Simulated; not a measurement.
H2O on a (110) slab of ZnSe (F-43m (No. 216)), 4 planes, outer planes ZnSe (top) and ZnSe (bottom), 1 a cell of 46.5 Å², relaxed and still whole (its atoms last):

```yaml
crystal:
  lattice:
    - [8.10605, 0.00000, 0.00000]
    - [0.00000, 5.73184, 0.00000]
    - [0.00000, 0.00000, 25.64563]
  atoms:
    - { symbol: Zn, position: [0.25000, 0.50000, 0.31194] }
    - { symbol: Zn, position: [0.75000, 0.50000, 0.31194] }
    - { symbol: Se, position: [0.50000, 0.25000, 0.31194] }
    - { symbol: Se, position: [0.00000, 0.25000, 0.31194] }
    - { symbol: Zn, position: [0.50000, 0.00000, 0.39096] }
    - { symbol: Zn, position: [0.00000, 0.00000, 0.39096] }
    - { symbol: Se, position: [0.75000, 0.75000, 0.39096] }
    - { symbol: Se, position: [0.25000, 0.75000, 0.39096] }
    - { symbol: Zn, position: [0.74776, 0.50304, 0.47300] }
    - { symbol: Zn, position: [0.25394, 0.50366, 0.47321] }
    - { symbol: Se, position: [0.00086, 0.25145, 0.47156] }
    - { symbol: Se, position: [0.50068, 0.25121, 0.46901] }
    - { symbol: Zn, position: [0.00137, 0.92585, 0.53209] }
    - { symbol: Zn, position: [0.50148, 0.97343, 0.54143] }
    - { symbol: Se, position: [0.25509, 0.73159, 0.55511] }
    - { symbol: Se, position: [0.74757, 0.73107, 0.55491] }
    - { symbol: O, position: [0.50309, 0.24362, 0.60281] }
    - { symbol: H, position: [0.59784, 0.34750, 0.59728] }
    - { symbol: H, position: [0.40831, 0.34788, 0.59782] }
```

These are results of DFT PBE, scalar-relativistic, plane waves, PAW, not measurements. Plane waves to 420 eV, a k mesh through Γ of 2×3×1 on the computed 19-atom cell and Gaussian smearing (0.05 eV); no spin polarisation. A dipole correction removes the field between periodic images along c.

It binds with 0.58 eV a molecule against the clean slab and the free molecule (no zero-point or thermal terms); its shortest contact is O–Zn 2.21 Å. Take first-order desorption with no barrier to adsorption, no reaction on the face and an assumed prefactor of 10^13 s⁻¹.

(1) How long does a molecule stay at 300 K?

(2) Where does its peak lie in a desorption experiment heated at 5 K/s?

(3) Is this physisorption or chemisorption?

The clean reference is an ideal cut relaxed in this small cell. Real faces with dangling bonds reconstruct or are passivated, and a lower clean face would weaken the binding, shorten τ and lower T_p.

This functional has no dispersion correction, so weak binding is underestimated.

Results:

(1) τ = ν⁻¹·exp(E/k_BT) with k_BT = 0.0259 eV: E/k_BT = 22.4, so τ ≈ 6×10^-4 s. At about one hit a site a second (10⁻⁶ mbar) the coverage is near τ × 1 s⁻¹, so a layer needs roughly 2×10^-3 mbar.

(2) The peak obeys E/(k_B·T_p²) = (ν/β)·exp(−E/k_BT_p). Solving gives T_p ≈ 222 K (E/k_BT_p = 30.3). An error of 0.1 eV in E moves it by about 38 K, and larger molecules have larger prefactors, which lowers it.

(3) The tightest contact, O–Zn 2.21 Å, is 1.17 times the sum of covalent radii, and deformation and lateral interaction add up to +0.14 eV; about 0.03 e cross the plane between them. It lies between the two: closer or more distorted than a van der Waals contact, longer than a covalent bond.

Cost: 6 runs of about 44 core-minutes in all, on Intel Xeon 6975P-C (Granite Rapids) (shared hosts).